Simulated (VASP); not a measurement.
# LaSe (Pm-3m) in VASP: notebook

One crystal, LaSe, is run at these levels: PBE; tasks: single point.

All numbers are computed with VASP 6.6.1; they aren't measurements. Logs are shortened: lines on timing, memory, paths and dates and some standing lists are left out, and cuts for length are marked.

**1. Starting point**

Symmetry: Pm-3m, No. 221, cubic system. The conventional cell has a = 3.714 Å, b = 3.714 Å, c = 3.714 Å, α = 90.00°, β = 90.00°, γ = 90.00°. Around La (site symmetry m-3m) lie 8 Se at 3.22 Å. Se (site symmetry m-3m) is surrounded by 8 La at 3.22 Å.

The cell comes from a database or a generator and needn't be the stable form of this composition.

**2. Single point, PBE**

Input file INCAR:

```
SYSTEM = LaSe
ALGO = Fast
EDIFF = 1E-6
ENCUT = 450
GGA = PE
ISIF = 2
ISMEAR = 0
LASPH = .True.
LCHARG = .False.
LREAL = .False.
LWAVE = .False.
NELM = 60
PREC = Accurate
SIGMA = 0.02
```

Input file KPOINTS:

```
k-points
0
Gamma
  5 5 5
  0 0 0
```

Input file POSCAR:

```
LaSe
1.0
    3.7135780000      0.0000000000      0.0000000000
    0.0000000000      3.7135780000      0.0000000000
    0.0000000000      0.0000000000      3.7135780000
La Se
1 1
Direct
    0.0000000000      0.0000000000      0.0000000000
    0.5000000000      0.5000000000      0.5000000000
```

Potentials or basis: VASP PAW PBE potentials, release 64 (La_GW, Se_GW).

The run is started by

```sh
$ cat potpaw_PBE.64/La_GW/POTCAR potpaw_PBE.64/Se_GW/POTCAR > POTCAR
$ mpirun -np 1 vasp_std > vasp.out
```

OUTCAR:

```text
SYSTEM = LaSe
   EDIFF = 1E-6
   ENCUT = 450
   GGA = PE
   ISIF = 2
   ISMEAR = 0
   LASPH = .True.
   LREAL = .False.
   NELM = 60
   PREC = Accurate

 ion  position               nearest neighbor table
   1  0.000  0.000  0.000-
   2  0.500  0.500  0.500-

  LATTYP: Found a simple cubic cell.
 ALAT       =     3.7135780000

  Lattice vectors:

 A1 = (   3.7135780000,   0.0000000000,   0.0000000000)
 A2 = (   0.0000000000,   3.7135780000,   0.0000000000)
 A3 = (   0.0000000000,   0.0000000000,   3.7135780000)

Analysis of symmetry for initial positions (statically):
=====================================================================
 Subroutine PRICEL returns:
 Original cell was already a primitive cell.

 Routine SETGRP: Setting up the symmetry group for a
 simple cubic supercell.

 Subroutine GETGRP returns: Found 48 space group operations
 (whereof 48 operations were pure point group operations)
 out of a pool of 48 trial point group operations.

The static configuration has the point symmetry O_h .

Analysis of symmetry for dynamics (positions and initial velocities):
=====================================================================
 Subroutine PRICEL returns:
 Original cell was already a primitive cell.

 Routine SETGRP: Setting up the symmetry group for a
 simple cubic supercell.

 Subroutine GETGRP returns: Found 48 space group operations
 (whereof 48 operations were pure point group operations)
 out of a pool of 48 trial point group operations.

The dynamic configuration has the point symmetry O_h .

 Subroutine INISYM returns: Found 48 space group operations
 (whereof 48 operations are pure point group operations),
 and found     1 'primitive' translations

----------------------------------------------------------------------------------------

                                     Primitive cell

  volume of cell :      51.2127

  direct lattice vectors                    reciprocal lattice vectors
     3.713578000  0.000000000  0.000000000     0.269282078  0.000000000  0.000000000
     0.000000000  3.713578000  0.000000000     0.000000000  0.269282078  0.000000000
     0.000000000  0.000000000  3.713578000     0.000000000  0.000000000  0.269282078

  length of vectors
     3.713578000  3.713578000  3.713578000     0.269282078  0.269282078  0.269282078

  position of ions in fractional coordinates (direct lattice)
     0.000000000  0.000000000  0.000000000
     0.500000000  0.500000000  0.500000000

  ion indices of the primitive-cell ions
   primitive index   ion index
                 1           1
                 2           2

----------------------------------------------------------------------------------------

 KPOINTS: k-points

Automatic generation of k-mesh.
 Grid dimensions read from file:
 generate k-points for:    5    5    5

 Generating k-lattice:

  Cartesian coordinates                     Fractional coordinates (reciprocal lattice)
     0.053856416  0.000000000  0.000000000     0.200000000  0.000000000  0.000000000
     0.000000000  0.053856416  0.000000000     0.000000000  0.200000000  0.000000000
     0.000000000  0.000000000  0.053856416     0.000000000  0.000000000  0.200000000

  Length of vectors
     0.053856416  0.053856416  0.053856416

  Shift w.r.t. Gamma in fractional coordinates (k-lattice)
     0.000000000  0.000000000  0.000000000

 Subroutine IBZKPT returns following result:
 ===========================================

 Found     10 irreducible k-points:

 Following reciprocal coordinates:
            Coordinates               Weight
  0.000000  0.000000  0.000000      1.000000
  0.200000  0.000000  0.000000      6.000000
  0.400000  0.000000  0.000000      6.000000
  0.200000  0.200000  0.000000     12.000000
  0.400000  0.200000  0.000000     24.000000
  0.400000  0.400000  0.000000     12.000000
  0.200000  0.200000  0.200000      8.000000
  0.400000  0.200000  0.200000     24.000000
  0.400000  0.400000  0.200000     24.000000
  0.400000  0.400000  0.400000      8.000000
   k-points           NKPTS =     10   k-points in BZ     NKDIM =     10   number of bands    NBANDS=     12
   number of dos      NEDOS =    301   number of ions     NIONS =      2
   total plane-waves  NPLWV =  21952
   dimension x,y,z NGX =    28 NGY =   28 NGZ =   28
   dimension x,y,z NGXF=    56 NGYF=   56 NGZF=   56
   ions per type =               1   1
   NGX,Y,Z   is equivalent  to a cutoff of  12.53, 12.53, 12.53 a.u.
   NGXF,Y,Z  is equivalent  to a cutoff of  25.07, 25.07, 25.07 a.u.
 SYSTEM =  LaSe
   PREC   = accura    normal or accurate (medium, high low for compatibility)
   ISTART =      0    job   : 0-new  1-cont  2-samecut
   ICHARG =      2    charge: 1-file 2-atom 10-const
   ISPIN  =      1    spin polarized calculation?
   LNONCOLLINEAR =      F non collinear calculations
   LSORBIT =      F    spin-orbit coupling
   LASPH  =      T    aspherical Exc in radial PAW
   ENCUT  =  450.0 eV  33.07 Ry    5.75 a.u.   6.42  6.42  6.42*2*pi/ulx,y,z
   NELM   =     60;   NELMIN=  2; NELMDL= -5     # of ELM steps
   EDIFF  = 0.1E-05   stopping-criterion for ELM
   LREAL  =      F    real-space projection
   EDIFFG = 0.1E-04   stopping-criterion for IOM
   NSW    =      0    number of steps for IOM
   IBRION =     -1    ionic relax: 0-MD 1-quasi-New 2-CG
   NFREE  =      0    steps in history (QN), initial steepest desc. (CG)
   ISIF   =      2    stress and relaxation
   ISYM   =      2    0-nonsym 1-usesym 2-fastsym
   POTIM  = 0.5000    time-step for ionic-motion
   TEBEG  =    0.0;   TEEND  =   0.0 temperature during run
   PSTRESS=    0.0 pullay stress
   NELECT =      17.0000    total number of electrons
   NUPDOWN=      -1.0000    fix difference up-down
   EMIN   =  10.00;   EMAX   =-10.00  energy-range for DOS
   EFERMI =   0.00;   METHOD = LEGACY
   ISMEAR =     0;   SIGMA  =   0.02  broadening in eV -4-tet -1-fermi 0-gaus
   EFERMI_NEDOS =   21; number of points for ismear=-14 and -15
   IALGO  =     68    algorithm
   IMIX   =      4    mixing-type and parameters
     AMIX     =   0.40;   BMIX     =  1.00
     AMIX_MAG =   1.60;   BMIX_MAG =  1.00
  volume/ion in A,a.u.               =      25.61       172.80
  Fermi-wavevector in a.u.,A,eV,Ry     =   1.133527  2.142056 17.481905  1.284884
  Thomas-Fermi vector in A             =   2.270230
   LORBIT       =      0    0 simple, 1 ext, 2 COOP (PROOUT), +10 PAW based schemes
   GGA     = PE    functional components
   LHFCALC =     F    Hartree Fock is set to
   AEXX    =    0.0000 exact exchange contribution
   IVDW    =     0    specifies the selected vdW correction
   LEPSILON=     F    determine dielectric tensor
   LRPA    =     F    only Hartree local field effects (RPA)
 non-spin polarized calculation
 RMM-DIIS sequential band-by-band and
 Gauss-broadening in eV      SIGMA  =   0.02
  energy-cutoff  :      450.00
  volume of cell :       51.21
 maximum number of plane-waves:      1141
 NGX is ok and might be reduce to    28
   NGX = 13   NGY = 13   NGZ = 13

 number of electron      16.9999994 magnetization

 Free energy of the ion-electron system (eV)
  ---------------------------------------------------
  ext. energy  EPLUGINS =         0.00000000
  ---------------------------------------------------
  free energy    TOTEN  =       -11.71778957 eV

  energy without entropy =      -11.71608823  energy(sigma->0) =      -11.71693890

 E-fermi :   9.1518     XC(G=0): -10.4754

 val. band max:        9.1471602326   @ k =   0.2000   0.0000   0.0000
 cond. band min:       9.6239794935   @ k =   0.2000   0.2000   0.2000
 fundamental gap:      0.4768192609
 Fermi energy:         9.1518427036

 k-point     1 :       0.0000    0.0000    0.0000
  band No.  band energies     occupation
      1     -24.0510      2.00000
      2      -7.4098      2.00000
      3      -7.4098      2.00000
      4      -7.4098      2.00000
      5      -4.8056      2.00000
      6       7.1230      2.00000
      7       7.1230      2.00000
      8       7.1230      2.00000
      9       7.7680      2.00000
     10       7.7680      2.00000
     11      10.6209      0.00000
     12      11.2229      0.00000

 k-point     2 :       0.2000    0.0000    0.0000
  band No.  band energies     occupation
      1     -24.0231      2.00000
      2      -7.9067      2.00000
      3      -7.3715      2.00000
      4      -7.3715      2.00000
      5      -4.3314      2.00000
      6       5.3750      2.00000
      7       6.8549      2.00000
      8       6.8549      2.00000
      9       8.0273      2.00000
     10       9.1472      1.25943
     11      10.5303      0.00000
     12      10.6197      0.00000

 k-point     3 :       0.4000    0.0000    0.0000
  band No.  band energies     occupation
      1     -23.9776      2.00000
      2      -8.5260      2.00000
      3      -7.3085      2.00000
      4      -7.3085      2.00000
      5      -3.6735      2.00000
      6       3.7395      2.00000
      7       6.4264      2.00000
      8       6.4264      2.00000
      9       8.6141      2.00000
     10      10.1729      0.00000
     11      10.6126      0.00000
     12      10.9246      0.00000
[... 76 lines left out ...]
 k-point     9 :       0.4000    0.4000    0.2000
  band No.  band energies     occupation
      1     -23.8844      2.00000
      2      -8.1027      2.00000
      3      -8.0447      2.00000
      4      -7.5208      2.00000
      5      -3.9541      2.00000
      6       4.6044      2.00000
      7       4.8152      2.00000
      8       5.8674      2.00000
      9       9.7215      0.00000
     10      10.5193      0.00000
     11      10.5828      0.00000
     12      10.9078      0.00000

 k-point    10 :       0.4000    0.4000    0.4000
  band No.  band energies     occupation
      1     -23.8441      2.00000
      2      -7.9833      2.00000
      3      -7.9466      2.00000
      4      -7.9466      2.00000
      5      -3.7730      2.00000
      6       4.0117      2.00000
      7       4.0117      2.00000
      8       4.4962      2.00000
      9      10.5970      0.00000
     10      10.6070      0.00000
     11      10.6193      0.00000
     12      10.9034      0.00000

------------------------ aborting loop because EDIFF is reached ----------------------------------------

  FORCE on cell =-STRESS in cart. coord.  units (eV):
  Direction    XX          YY          ZZ          XY          YZ          ZX
  --------------------------------------------------------------------------------------
  -------------------------------------------------------------------------------------
  Total       -0.0067879     -0.0067879     -0.0067879      0.0000000     -0.0000000      0.0000000
  in kB       -0.2123581     -0.2123581     -0.2123581      0.0000000     -0.0000000      0.0000000
  external PRESSURE =      -0.2123581 kB  Pullay stress =       0.0000000 kB

 VOLUME and BASIS-vectors are now :
 -----------------------------------------------------------------------------
  energy-cutoff  :      450.00
  volume of cell :       51.21
      direct lattice vectors                 reciprocal lattice vectors
     3.713578000  0.000000000  0.000000000     0.269282078  0.000000000  0.000000000
     0.000000000  3.713578000  0.000000000     0.000000000  0.269282078  0.000000000
     0.000000000  0.000000000  3.713578000     0.000000000  0.000000000  0.269282078

 POSITION                                       TOTAL-FORCE (eV/Angst)
 -----------------------------------------------------------------------------------
      0.00000      0.00000      0.00000         0.000000      0.000000      0.000000
      1.85679      1.85679      1.85679         0.000000      0.000000      0.000000
 -----------------------------------------------------------------------------------
    total drift:                                0.000000      0.000000      0.000000

  FREE ENERGIE OF THE ION-ELECTRON SYSTEM (eV)
  ---------------------------------------------------
  free  energy   TOTEN  =       -11.7177895731 eV

  energy  without entropy=      -11.7160882347  energy(sigma->0) =      -11.71693890
```

It took 11 s on 1 thread of Intel Xeon 6975P-C (Granite Rapids), shared host; peak memory 0.16 GiB.

What came out:

| Quantity | Value |
| --- | --- |
| Free energy | -11.7178 eV |
| Pressure | 0.0 GPa |
| Band gap on the k mesh | none (metal or under the smearing width) |

Spin-orbit coupling is left out, which matters for the levels of La.

**3. Single point, PBE**

Input file INCAR:

```
  PREC = Accurate
  ENCUT = 400
  EDIFF = 1E-7
  ISMEAR = 0
  SIGMA = 0.02
  LREAL = F
  LASPH = T
  NELM = 80
  ALGO = Fast
  ISIF = 2
  LWAVE = F
  LCHARG = F
  GGA = PE
  NBANDS = 16
```

Input file KPOINTS:

```
regular mesh
0
Gamma
  4 4 4
```

POSCAR is that of step 2.

Potentials or basis: VASP PAW PBE potentials, release 64 (La_GW, Se_GW).

The run is started by

```sh
$ cat potpaw_PBE.64/La_GW/POTCAR potpaw_PBE.64/Se_GW/POTCAR > POTCAR
$ mpirun -np 1 vasp_std > vasp.out
```

Wall time 9.8 s (1 thread of AMD EPYC 9R45 (Zen 5), shared host); peak memory 0.1 GiB.

It converged, with:

```yaml
Free_energy: -11.7266 eV
Pressure: -0.3 GPa
Band_gap_on_the_k_mesh: none (metal or under the smearing width)
```

Levels at points of the mesh, in eV from the Fermi level:
```tsv
k point	band 5	band 6	band 7	band 8	band 9	band 10	band 11	band 12
(0.00, 0.00, 0.00)	-14.02	-2.09	-2.09	-2.09	-1.45	-1.45	1.38	1.38
(0.50, 0.00, 0.00)	-12.78	-5.72	-2.86	-2.86	-0.46	0.83	1.25	1.39
(0.50, 0.50, 0.00)	-13.39	-3.86	-3.86	-1.94	-0.68	1.06	1.32	1.32
(0.50, 0.50, 0.50)	-12.85	-5.50	-5.50	-5.50	1.41	1.41	1.41	1.64
```

Caveat: the k mesh is coarse (spacing up to 0.42 Å⁻¹), so the values aren't converged. The run has no spin-orbit coupling, so splittings on La are missing.

**4. Single point, PBE**

Input file INCAR:

```
SYSTEM = LaSe
PREC = Accurate
ENCUT = 500
EDIFF = 1E-7
ISMEAR = 0
SIGMA = 0.02
LREAL = .False.
LASPH = .True.
NELM = 80
ALGO = Normal
ISIF = 2
LWAVE = .False.
LCHARG = .True.
GGA = PE
LELF = .True.
LVHAR = .True.
```

Input file KPOINTS:

```
Automatic mesh
0
Gamma
  5 5 5
  0 0 0
```

POSCAR is that of step 3.

The run is started by

```sh
$ cat potpaw_PBE.64/La_GW/POTCAR potpaw_PBE.64/Se_GW/POTCAR > POTCAR
$ mpirun -np 1 vasp_std > vasp.out
```

It took 31 s on 1 thread of AMD EPYC, shared host; peak memory 0.13 GiB.

Results (log left out):

```yaml
Free_energy: -11.7183 eV
Pressure: 0.1 GPa
Band_gap_on_the_k_mesh: none (metal or under the smearing width)
```

Levels at points of the mesh, in eV from the Fermi level:
| k point | band 7 | band 8 | band 9 | band 10 | band 11 | band 12 |
| --- | --- | --- | --- | --- | --- | --- |
| (0.00, 0.00, 0.00) | -2.03 | -2.03 | -1.38 | -1.38 | 1.47 | 1.47 |

Spin-orbit coupling is left out, which matters for the levels of La.

**5. The reference run**

An earlier run on the cell as given: functional PBE; potentials or basis VASP PAW PBE potentials, release 64 (La, Se); cutoff 520 eV; k mesh 7 × 7 × 7; occupations fermi-dirac, width 0.05 eV; no spin polarisation.

* Pressure: -0.1 GPa
* Band gap on the k mesh: none (metal or under the smearing width)

**6. Summary**

```csv
potentials or basis,k mesh,cutoff (eV),smearing,mesh quality,gap on the mesh (eV),pressure (GPa)
"VASP PAW PBE potentials, release 64 (La_GW, Se_GW)",5 × 5 × 5,450,gaussian 0.02 eV,not flagged,none,0.0
"VASP PAW PBE potentials, release 64 (La_GW, Se_GW)",4 × 4 × 4,400,gaussian 0.02 eV,coarse,none,-0.3
"VASP PAW PBE potentials, release 64 (La_GW, Se_GW)",5 × 5 × 5,500,gaussian 0.02 eV,not flagged,none,0.1
"VASP PAW PBE potentials, release 64 (La, Se)",7 × 7 × 7,520,fermi-dirac 0.05 eV,not flagged,none,-0.1
```

Alike in all rows: task single point; level PBE; no spin polarisation; cell as given.

Caveats: some runs use coarse meshes.

Absolute energies hang on the potentials; compare differences alone.
